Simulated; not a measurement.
Clean, relaxed (110) surface of Ti, space group Fm-3m (No. 225) (top face towards +c; atoms held fixed, by place in the list: 1, 2, 3):

```
CELL_PARAMETERS angstrom
2.86791 0.00000 0.00000
0.00000 4.05584 0.00000
0.00000 0.00000 24.16978
ATOMIC_POSITIONS crystal
Ti 0.50000 0.50000 0.35168
Ti 0.00000 0.00000 0.41101
Ti 0.50000 0.50000 0.47034
Ti 0.00000 0.00000 0.52991
Ti 0.50000 0.50000 0.58851
Ti 0.00000 0.00000 0.64303
```

Level of theory: DFT PBEsol, scalar-relativistic, plane waves, PAW. Settings: cutoff 420 eV, Γ-centred mesh 10×7×1 on the computed 6-atom cell, Gaussian smearing of 0.10 eV; no spin polarisation. A dipole correction removes the field between periodic images along c.

CO is adsorbed on the top face, one adsorbate per 11.6 Å², and relaxed from 3 starting sites (fractions of a and b). E_ads counts from the clean slab and the free adsorbate (spin-polarised where it has unpaired electrons); negative means bound. Heights count from the highest slab atom after relaxation. Δφ is the top face's. Δp counts per cell along +c. Bonded neighbours lie within 1.25 times the sum of covalent radii (1.35 for H) and, on that scale, within 12 % of the closest. With the adsorbate the cell is lengthened along c to keep the vacuum.

```json
{"start": "top (Ti) at (0.00, 0.00)", "ends at": "(0.00, 0.00), 1 bonded neighbour (Ti)", "E_ads (eV)": "-1.27", "height (Å)": "2.12", "shortest contact": "C–Ti 2.12 Å", "Δφ (eV)": "+2.11", "Δp (e·Å)": "-0.134", "whole?": "yes"}
{"start": "bridge (Ti-Ti) at (0.00, 0.50)", "ends at": "(0.00, 0.50), 4 bonded neighbours (Ti)", "E_ads (eV)": "-2.61", "height (Å)": "-0.19", "shortest contact": "C–Ti 2.04 Å", "Δφ (eV)": "+1.66", "Δp (e·Å)": "-0.104", "whole?": "yes"}
{"start": "hollow (over Ti) at (0.50, 0.50)", "ends at": "(0.50, 0.50), 1 bonded neighbour (Ti)", "E_ads (eV)": "-2.59", "height (Å)": "0.50", "shortest contact": "C–Ti 1.98 Å", "Δφ (eV)": "+2.12", "Δp (e·Å)": "-0.133", "whole?": "yes"}
```

Among the sites tried, the lowest end comes from the bridge (Ti-Ti) at (0.00, 0.50) start; the hollow (over Ti) at (0.50, 0.50) start ended within 0.02 eV of it, though not always at the same place; other sites may lie lower.

Each end is the local minimum or symmetric point that its start leads to. This isn't the usual crystal structure of Ti. The slab is only 7.2 Å thick, so the energies aren't converged with thickness.

Wall-clock times, where recorded: PBEsol cell relaxation, 25 s on one thread; PBEsol relaxation (5 runs, 2 to 8 atoms), 42 s to 2.5 min each on 1 to 2 threads. They ran on various Intel Xeon processors (where recorded). Launch command of the longest: `dft run input.yaml --threads 2 --pin off --max-ram 5120MiB --backend cpu --events-out ev --progress --plain --runs-dir out`. This isn't a like-for-like benchmark. Some hosts were shared, and the program was a development build.
